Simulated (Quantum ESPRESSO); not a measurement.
# CoGe (Cm) in Quantum ESPRESSO: band structure with LDA

Aim: the band structure of CoGe with LDA.

Program: Quantum ESPRESSO 7.5. These are calculated values, not measurements. Logs are shortened: lines on timing, memory, paths and dates and some standing lists are left out, and cuts for length are marked.

**1. The crystal as given**

Symmetry: Cm, No. 8, monoclinic system. The conventional cell has a = 12.517 Å, b = 3.798 Å, c = 4.840 Å, α = 90.00°, β = 102.44°, γ = 90.00°. Around Ge (site symmetry m) lie 4 Co at 2.31 to 2.48 Å. Ge (site symmetry m) has 8 Co at 2.39 to 2.66 Å and 1 Ge at 2.65 Å as nearest neighbours. Ge (site symmetry m) has 6 Co at 2.41 to 2.63 Å as nearest neighbours. Around Ge (site symmetry m) lie 5 Co at 2.40 to 2.62 Å and 1 Ge at 2.65 Å. Around Co (site symmetry m) lie 7 Ge at 2.39 to 2.50 Å. Co (site symmetry m) is surrounded by 4 Ge at 2.31 to 2.63 Å and 4 Co at 2.31 to 2.58 Å. Co (site symmetry m) is surrounded by 4 Co at 2.31 to 2.58 Å and 6 Ge at 2.41 to 2.62 Å. Around Co (site symmetry m) lie 4 Co at 2.37 to 2.39 Å and 4 Ge at 2.42 to 2.62 Å.

The cell comes from a database or a generator and needn't be the stable form of this composition.

**2. Band structure, LDA, collinear spin, ferromagnetic start**

The input, pw.in:

```
&CONTROL
  calculation = 'scf'
  prefix = 'pwscf'
  outdir = './tmp'
  pseudo_dir = './pseudo'
  tprnfor = .true.
  tstress = .true.
  disk_io = 'low'
/
&SYSTEM
  ibrav = 0
  celldm(1) = 8
  nat = 8
  ntyp = 2
  ecutwfc = 56
  ecutrho = 448
  nbnd = 82
  occupations = 'smearing'
  smearing = 'fd'
  degauss = 0.00367493
  nspin = 2
  starting_magnetization(1) = 0
  starting_magnetization(2) = 0.1176
/
&ELECTRONS
  conv_thr = 1.6d-09
  electron_maxstep = 120
  mixing_beta = 0.3
/
ATOMIC_SPECIES
Ge    72.6300 ge_lda_v1.4.uspp.F.UPF
Co    58.9332 co_lda_v1.2.uspp.F.UPF
CELL_PARAMETERS alat
  1.4783601234028  -0.4485779032461   0.0000000000000
  1.4783601234028   0.4485779032461   0.0000000000000
 -0.2462456867760   0.0000000000000   1.1165221513494
ATOMIC_POSITIONS crystal
Ge     0.5102125000    0.5102125000    0.9047980000
Ge     0.7412640000    0.7412640000    0.2219600000
Ge     0.1716715000    0.1716715000    0.6575470000
Ge     0.9574175000    0.9574175000    0.3029030000
Co     0.1234100000    0.1234100000    0.1293450000
Co     0.3638860000    0.3638860000    0.5201810000
Co     0.3341935000    0.3341935000    0.0314190000
Co     0.7981740000    0.7981740000    0.7318480000
K_POINTS automatic
4 4 3 0 0 0
```

The input, bands.in:

```
&CONTROL
  calculation = 'bands'
  prefix = 'pwscf'
  outdir = './tmp'
  pseudo_dir = './pseudo'
  disk_io = 'low'
  verbosity = 'high'
/
&SYSTEM
  ibrav = 0
  celldm(1) = 8
  nat = 8
  ntyp = 2
  ecutwfc = 56
  ecutrho = 448
  nbnd = 82
  occupations = 'smearing'
  smearing = 'fd'
  degauss = 0.00367493
  nspin = 2
  starting_magnetization(1) = 0
  starting_magnetization(2) = 0.1176
/
&ELECTRONS
  conv_thr = 1d-08
  electron_maxstep = 120
  mixing_beta = 0.3
  diago_full_acc = .true.
  startingwfc = 'random'
/
ATOMIC_SPECIES
Ge    72.6300 ge_lda_v1.4.uspp.F.UPF
Co    58.9332 co_lda_v1.2.uspp.F.UPF
CELL_PARAMETERS alat
  1.4783601234028  -0.4485779032461   0.0000000000000
  1.4783601234028   0.4485779032461   0.0000000000000
 -0.2462456867760   0.0000000000000   1.1165221513494
ATOMIC_POSITIONS crystal
Ge     0.5102125000    0.5102125000    0.9047980000
Ge     0.7412640000    0.7412640000    0.2219600000
Ge     0.1716715000    0.1716715000    0.6575470000
Ge     0.9574175000    0.9574175000    0.3029030000
Co     0.1234100000    0.1234100000    0.1293450000
Co     0.3638860000    0.3638860000    0.5201810000
Co     0.3341935000    0.3341935000    0.0314190000
Co     0.7981740000    0.7981740000    0.7318480000
K_POINTS crystal
60
 0.0000000000  0.5000000000  0.0000000000 1
 0.0000000000  0.4375000000  0.0000000000 1
 0.0000000000  0.3750000000  0.0000000000 1
 0.0000000000  0.3125000000  0.0000000000 1
 0.0000000000  0.2500000000  0.0000000000 1
 0.0000000000  0.1875000000  0.0000000000 1
 0.0000000000  0.1250000000  0.0000000000 1
 0.0000000000  0.0625000000  0.0000000000 1
 0.0000000000  0.0000000000  0.0000000000 1
 0.0000000000  0.0000000000 -0.0833333333 1
 0.0000000000  0.0000000000 -0.1666666667 1
 0.0000000000  0.0000000000 -0.2500000000 1
 0.0000000000  0.0000000000 -0.3333333333 1
 0.0000000000  0.0000000000 -0.4166666667 1
 0.0000000000  0.0000000000 -0.5000000000 1
 0.0000000000  0.5000000000 -0.5000000000 1
 0.0000000000  0.4500000000 -0.4500000000 1
 0.0000000000  0.4000000000 -0.4000000000 1
 0.0000000000  0.3500000000 -0.3500000000 1
 0.0000000000  0.3000000000 -0.3000000000 1
 0.0000000000  0.2500000000 -0.2500000000 1
 0.0000000000  0.2000000000 -0.2000000000 1
 0.0000000000  0.1500000000 -0.1500000000 1
 0.0000000000  0.1000000000 -0.1000000000 1
 0.0000000000  0.0500000000 -0.0500000000 1
 0.0000000000  0.0000000000  0.0000000000 1
-0.0714285714 -0.0714285714  0.0714285714 1
-0.1428571429 -0.1428571429  0.1428571429 1
-0.2142857143 -0.2142857143  0.2142857143 1
-0.2857142857 -0.2857142857  0.2857142857 1
-0.3571428571 -0.3571428571  0.3571428571 1
-0.4285714286 -0.4285714286  0.4285714286 1
-0.5000000000 -0.5000000000  0.5000000000 1
-0.5000000000  0.0000000000  0.5000000000 1
-0.4545454545  0.0000000000  0.4545454545 1
-0.4090909091  0.0000000000  0.4090909091 1
-0.3636363636  0.0000000000  0.3636363636 1
-0.3181818182  0.0000000000  0.3181818182 1
-0.2727272727  0.0000000000  0.2727272727 1
-0.2272727273  0.0000000000  0.2272727273 1
-0.1818181818  0.0000000000  0.1818181818 1
-0.1363636364  0.0000000000  0.1363636364 1
-0.0909090909  0.0000000000  0.0909090909 1
-0.0454545455  0.0000000000  0.0454545455 1
 0.0000000000  0.0000000000  0.0000000000 1
-0.1000000000 -0.1000000000  0.0000000000 1
-0.2000000000 -0.2000000000  0.0000000000 1
-0.3000000000 -0.3000000000  0.0000000000 1
-0.4000000000 -0.4000000000  0.0000000000 1
-0.5000000000 -0.5000000000  0.0000000000 1
-0.5000000000  0.0000000000  0.0000000000 1
-0.4444444444  0.0000000000  0.0000000000 1
-0.3888888889  0.0000000000  0.0000000000 1
-0.3333333333  0.0000000000  0.0000000000 1
-0.2777777778  0.0000000000  0.0000000000 1
-0.2222222222  0.0000000000  0.0000000000 1
-0.1666666667  0.0000000000  0.0000000000 1
-0.1111111111  0.0000000000  0.0000000000 1
-0.0555555556  0.0000000000  0.0000000000 1
 0.0000000000  0.0000000000  0.0000000000 1
```

Potentials or basis: GBRV 1.5 LDA.

Command:

```bash
$ OMP_NUM_THREADS=1 mpirun -n 2 pw.x -nk 2 -in pw.in > pw.out
$ OMP_NUM_THREADS=1 mpirun -n 2 pw.x -nk 2 -in bands.in > bands.out
```

pw.out:

```text
This program is part of the open-source Quantum ESPRESSO suite
     for quantum simulation of materials; please cite
[... 13 lines left out ...]
     --------------------
     sticks:   dense  smooth     PW     G-vecs:    dense   smooth      PW
     Sum        3027    1517    451               121459    42899    6995

     Using Slab Decomposition

     bravais-lattice index     =            0
     lattice parameter (alat)  =       8.0000  a.u.
     unit-cell volume          =     758.2029 (a.u.)^3
     number of atoms/cell      =            8
     number of atomic types    =            2
     number of electrons       =       124.00
     number of Kohn-Sham states=           82
     kinetic-energy cutoff     =      56.0000  Ry
     charge density cutoff     =     448.0000  Ry
     scf convergence threshold =      1.6E-09
     mixing beta               =       0.3000
     number of iterations used =            8  plain     mixing
     Exchange-correlation= SLA  PZ   NOGX NOGC
                           (   1   1   0   0   0   0   0)

     celldm(1)=   8.000000  celldm(2)=   0.000000  celldm(3)=   0.000000
     celldm(4)=   0.000000  celldm(5)=   0.000000  celldm(6)=   0.000000

     crystal axes: (cart. coord. in units of alat)
               a(1) = (   1.478360  -0.448578   0.000000 )
               a(2) = (   1.478360   0.448578   0.000000 )
               a(3) = (  -0.246246   0.000000   1.116522 )

     reciprocal axes: (cart. coord. in units 2 pi/alat)
               b(1) = (  0.338213 -1.114634  0.074592 )
               b(2) = (  0.338213  1.114634  0.074592 )
               b(3) = ( -0.000000  0.000000  0.895638 )

     PseudoPot. # 1 for Ge read from file:
     ge_lda_v1.4.uspp.F.UPF
     Pseudo is Ultrasoft + core correction, Zval = 14.0
     Generated by new atomic code, or converted to UPF format
     Using radial grid of  873 points,  6 beta functions with:
                l(1) =   0
                l(2) =   0
                l(3) =   1
                l(4) =   1
                l(5) =   2
                l(6) =   2
     Q(r) pseudized with  8 coefficients,  rinner =    1.400   1.400   1.400
                                                       1.400   1.400

     PseudoPot. # 2 for Co read from file:
     co_lda_v1.2.uspp.F.UPF
     Pseudo is Ultrasoft + core correction, Zval = 17.0
     Generated by new atomic code, or converted to UPF format
     Using radial grid of  863 points,  6 beta functions with:
                l(1) =   0
                l(2) =   0
                l(3) =   1
                l(4) =   1
                l(5) =   2
                l(6) =   2
     Q(r) pseudized with  8 coefficients,  rinner =    1.200   1.200   1.200
                                                       1.200   1.200

     atomic species   valence    mass     pseudopotential
     Ge               14.00    72.63000     Ge( 1.00)
[... 706 lines left out ...]
   -10.5470 -10.5276 -10.4824 -10.4687 -10.4616 -10.4583 -10.4547 -10.4222
   -10.4146 -10.3967 -10.3776 -10.3698   3.8628   4.7733   5.3626   6.2482
     7.9708   8.5167   9.5626   9.8718  10.0980  10.6584  11.2477  11.3362
    11.4764  11.6676  11.9617  12.1684  12.2147  12.3439  12.5242  12.6216
    12.7718  12.9438  13.0773  13.3083  13.4052  13.5221  13.7414  13.9428
    14.3282  14.9612  15.9523  16.8035  17.2179  18.2561  18.8068  19.5747
    19.7857  20.1025  22.2065  22.9615  23.4339  23.9879  24.5774  24.9577
    25.5937  25.9981

          k =-0.3382 0.0000-0.0746 (  5360 PWs)   bands (ev):

   -80.1714 -80.0918 -80.0274 -79.7064 -44.1144 -43.9895 -43.9236 -43.8456
   -43.7442 -43.7368 -43.6862 -43.6706 -43.6436 -43.4854 -43.4384 -43.4224
   -10.6744 -10.6324 -10.6297 -10.5917 -10.5854 -10.5823 -10.5806 -10.5633
   -10.5482 -10.5388 -10.4795 -10.4768 -10.4649 -10.4583 -10.4462 -10.4239
   -10.3984 -10.3977 -10.3753 -10.3751   2.2523   2.6718   6.0074   7.6168
     9.0106   9.7399   9.8917  10.2862  10.5689  10.7220  11.0028  11.3163
    11.4557  12.0760  12.1551  12.2199  12.2931  12.5982  12.6737  12.8737
    12.9358  13.0939  13.2855  13.2905  13.5782  14.0063  14.1103  14.6124
    14.8948  15.6077  16.2407  17.6546  17.8916  17.9992  18.6093  18.8272
    19.7469  20.7535  20.7851  21.2614  21.4496  22.6162  22.7536  23.5959
    24.4177  24.4728

          k =-0.3382 0.0000 0.2240 (  5379 PWs)   bands (ev):

   -80.1704 -80.0923 -80.0279 -79.7064 -44.1122 -43.9730 -43.9003 -43.8521
   -43.7743 -43.7325 -43.7003 -43.6661 -43.6444 -43.4854 -43.4385 -43.4224
   -10.6739 -10.6351 -10.6304 -10.5889 -10.5816 -10.5810 -10.5756 -10.5631
   -10.5487 -10.5388 -10.4788 -10.4771 -10.4630 -10.4586 -10.4512 -10.4243
   -10.4020 -10.3979 -10.3752 -10.3751   2.7098   3.3422   4.5593   6.3143
     9.1686   9.7791  10.3229  10.4747  10.9069  10.9713  11.0613  11.3947
    11.5046  11.6949  12.0348  12.1205  12.3217  12.6140  12.6634  12.8169
    13.0271  13.0846  13.2120  13.3479  13.7121  14.4657  14.7420  14.9288
    15.1560  16.1511  16.7329  17.0722  17.6755  17.9381  18.5586  18.7599
    19.0408  19.4213  20.3992  21.4203  21.6843  22.5345  23.1822  23.8521
    25.4511  25.6805

 ------ SPIN DOWN ----------

          k = 0.0000 0.0000 0.0000 (  5363 PWs)   bands (ev):

   -79.8818 -79.7986 -79.7664 -79.3649 -43.6944 -43.6577 -43.6055 -43.6051
   -43.5865 -43.5033 -43.4978 -43.4474 -43.4173 -43.1969 -43.1607 -42.9407
   -10.6802 -10.6337 -10.6304 -10.5953 -10.5897 -10.5874 -10.5833 -10.5632
   -10.5512 -10.5376 -10.4857 -10.4826 -10.4677 -10.4616 -10.4509 -10.4270
   -10.4009 -10.3996 -10.3780 -10.3766   1.4790   4.6404   5.4176   6.8745
     8.3321   9.1705   9.9191  10.4424  10.8465  11.0652  11.2895  11.5428
    11.6558  11.6947  12.3145  12.5903  12.6162  12.8049  13.0654  13.1224
    13.1916  13.3455  13.6400  14.0492  14.1885  14.2592  14.3892  14.7269
    14.9930  15.6865  17.0396  17.8189  17.8852  18.4677  18.5016  18.8076
    19.5425  20.0670  20.4558  22.0629  22.5291  22.6706  22.8646  22.9798
    24.5379  24.5940
[... 185 lines left out ...]
   -79.8817 -79.7929 -79.7707 -79.3663 -43.6659 -43.6572 -43.6050 -43.5906
   -43.5870 -43.5189 -43.5056 -43.4754 -43.4239 -43.2021 -43.1481 -42.9378
   -10.6771 -10.6361 -10.6340 -10.5892 -10.5863 -10.5822 -10.5784 -10.5611
   -10.5488 -10.5297 -10.4885 -10.4752 -10.4638 -10.4618 -10.4593 -10.4244
   -10.4164 -10.3989 -10.3791 -10.3711   3.8581   4.7677   5.3594   6.2492
     7.9952   8.5298   9.5985   9.9255  10.1317  10.7597  11.3654  11.6287
    11.6862  11.8551  12.0886  12.3242  12.4165  12.5417  12.7192  12.7882
    12.8347  12.9532  13.1431  13.4593  13.7471  13.8537  14.0602  14.3181
    14.5409  15.0911  16.0601  16.8303  17.2634  18.2958  18.8572  19.6311
    19.8336  20.1336  22.2295  23.0045  23.4513  24.0230  24.6110  24.9872
    25.6139  26.0096

          k =-0.3382 0.0000-0.0746 (  5360 PWs)   bands (ev):

   -79.8818 -79.7986 -79.7664 -79.3649 -43.6944 -43.6577 -43.6055 -43.6050
   -43.5865 -43.5033 -43.4978 -43.4474 -43.4174 -43.1969 -43.1607 -42.9407
   -10.6769 -10.6357 -10.6313 -10.5957 -10.5881 -10.5856 -10.5846 -10.5653
   -10.5502 -10.5408 -10.4856 -10.4834 -10.4675 -10.4607 -10.4511 -10.4260
   -10.4006 -10.3996 -10.3768 -10.3765   2.2485   2.6636   6.0161   7.6266
     9.0477   9.8229   9.9272  10.3974  10.6516  10.8691  11.1588  11.5413
    11.6720  12.1020  12.2767  12.3814  12.3915  12.6460  12.7471  13.1841
    13.1994  13.2736  13.3912  13.5745  14.0450  14.1701  14.3870  14.7893
    15.0525  15.6548  16.3375  17.7474  17.9044  18.0796  18.6328  18.8380
    19.7895  20.7796  20.7897  21.2857  21.4817  22.6463  22.8359  23.6601
    24.4221  24.4854

          k =-0.3382 0.0000 0.2240 (  5379 PWs)   bands (ev):

   -79.8818 -79.7935 -79.7716 -79.3648 -43.6609 -43.6562 -43.6050 -43.5989
   -43.5865 -43.5118 -43.5056 -43.4677 -43.4235 -43.1951 -43.1626 -42.9405
   -10.6764 -10.6385 -10.6321 -10.5927 -10.5849 -10.5838 -10.5795 -10.5650
   -10.5506 -10.5408 -10.4848 -10.4840 -10.4655 -10.4609 -10.4562 -10.4263
   -10.4040 -10.4002 -10.3767 -10.3765   2.7052   3.3337   4.5538   6.3205
     9.2295   9.8440  10.4693  10.5820  11.0238  11.1282  11.1982  11.5176
    11.7537  11.7962  12.1824  12.2752  12.4197  12.7481  12.7734  12.9816
    13.1819  13.2786  13.4575  13.7220  14.1288  14.7002  14.8277  15.0507
    15.2156  16.2060  16.8070  17.1085  17.7623  17.9955  18.5920  18.8096
    19.1104  19.4690  20.4528  21.4368  21.7176  22.5816  23.2248  23.8722
    25.4542  25.7073

     the Fermi energy is    14.0332 ev

!    total energy              =   -2045.73254962 Ry
     estimated scf accuracy    <          1.4E-09 Ry
     smearing contrib. (-TS)   =      -0.00420125 Ry
     internal energy E=F+TS    =   -2045.72834837 Ry

     The total energy is F=E-TS. E is the sum of the following terms:
     one-electron contribution =   -1275.92443693 Ry
     hartree contribution      =     735.10619772 Ry
     xc contribution           =    -358.37064569 Ry
     ewald contribution        =   -1146.53946348 Ry

     total magnetization       =     0.83 Bohr mag/cell
     absolute magnetization    =     1.35 Bohr mag/cell

     convergence has been achieved in  44 iterations

     Forces acting on atoms (cartesian axes, Ry/au):

     atom    1 type  1   force =    -0.01074762    0.00000000    0.00192784
     atom    2 type  1   force =     0.00322771   -0.00000000   -0.00064647
     atom    3 type  1   force =     0.01682306   -0.00000000    0.00704267
     atom    4 type  1   force =    -0.00505922    0.00000000   -0.00268200
     atom    5 type  2   force =    -0.00040329    0.00000000   -0.00035970
     atom    6 type  2   force =    -0.00033862   -0.00000000   -0.00071371
     atom    7 type  2   force =    -0.00221933    0.00000000    0.00100779
     atom    8 type  2   force =    -0.00128269   -0.00000000   -0.00557642

     Total force =     0.023132     Total SCF correction =     0.000054

     Computing stress (Cartesian axis) and pressure

          total   stress  (Ry/bohr**3)                   (kbar)     P=     -110.88
  -0.00071494   0.00000000   0.00000244         -105.17        0.00        0.36
  -0.00000000  -0.00078615  -0.00000000           -0.00     -115.65       -0.00
   0.00000244   0.00000000  -0.00076006            0.36        0.00     -111.81

=------------------------------------------------------------------------------=
   JOB DONE.
=------------------------------------------------------------------------------=
```

Wall time 26 min (2 MPI ranks of Arm Neoverse V1, shared host); peak memory 1.1 GiB.

What came out:

* Free energy: -27833.6093 eV
* Pressure: -11.1 GPa
* Largest force: 0.469 eV/Å
* Band gap on the k mesh: none (metal or under the smearing width)
* Net moment: 0.83 μB per cell
* Absolute moment: 1.35 μB per cell
* Site moments: Ge -0.01; Co -0.14, +0.20, +0.24, +0.63 μB
* Valence electrons inside the program's atomic spheres: Ge 11.48, 11.52, 11.49, 11.46; Co 15.31, 15.28, 15.33, 15.29

Forces in eV/Å, atoms in the order of the input:
```
Ge  -0.276  0.000  0.050
Ge   0.083  0.000 -0.017
Ge   0.433  0.000  0.181
Ge  -0.130  0.000 -0.069
Co  -0.010  0.000 -0.009
Co  -0.009  0.000 -0.018
Co  -0.057  0.000  0.026
Co  -0.033  0.000 -0.143
```

Levels at the corners of the path, in eV from the Fermi level:
Spin up:
| point | band 59 | band 60 | band 61 | band 62 | band 63 | band 64 | band 65 | band 66 |
| --- | --- | --- | --- | --- | --- | --- | --- | --- |
| X | -1.07 | -0.71 | -0.67 | -0.49 | -0.33 | 0.03 | 0.35 | 0.69 |
| Γ | -0.66 | -0.48 | -0.04 | 0.14 | 0.18 | 0.56 | 0.87 | 1.56 |
| Y | -0.88 | -0.63 | -0.58 | -0.20 | 1.13 | 1.19 | 2.16 | 2.36 |
| L | -0.99 | -0.80 | -0.64 | -0.51 | -0.17 | -0.11 | 0.23 | 1.17 |
| Γ | -0.66 | -0.48 | -0.04 | 0.14 | 0.18 | 0.56 | 0.87 | 1.56 |
| Z | -0.73 | -0.48 | -0.47 | 0.76 | 0.80 | 0.98 | 1.75 | 2.09 |
| N | -0.99 | -0.80 | -0.64 | -0.51 | -0.17 | -0.11 | 0.23 | 1.17 |
| Γ | -0.66 | -0.48 | -0.04 | 0.14 | 0.18 | 0.56 | 0.87 | 1.56 |
| M | -0.75 | -0.74 | -0.45 | -0.03 | 0.08 | 0.58 | 0.86 | 1.57 |
| R | -1.07 | -0.71 | -0.67 | -0.49 | -0.33 | 0.03 | 0.35 | 0.69 |
| Γ | -0.66 | -0.48 | -0.04 | 0.14 | 0.18 | 0.56 | 0.87 | 1.56 |
Spin down:
```
point  band 59  band 60  band 61  band 62  band 63  band 64
    X    -0.74    -0.66    -0.46    -0.21     0.03     0.41
    Γ    -0.39     0.02     0.16     0.23     0.36     0.69
    Y    -0.59    -0.41    -0.24     0.09     1.21     1.26
    L    -0.88    -0.68    -0.30    -0.18     0.17     0.27
    Γ    -0.39     0.02     0.16     0.23     0.36     0.69
    Z    -0.47    -0.11    -0.04     0.81     0.95     1.10
    N    -0.88    -0.68    -0.30    -0.18     0.17     0.27
    Γ    -0.39     0.02     0.16     0.23     0.36     0.69
    M    -0.64    -0.46     0.01     0.14     0.35     0.76
    R    -0.74    -0.66    -0.46    -0.21     0.03     0.41
    Γ    -0.39     0.02     0.16     0.23     0.36     0.69
```

Caveat: the k mesh is coarse (spacing up to 0.44 Å⁻¹), so the values aren't converged.
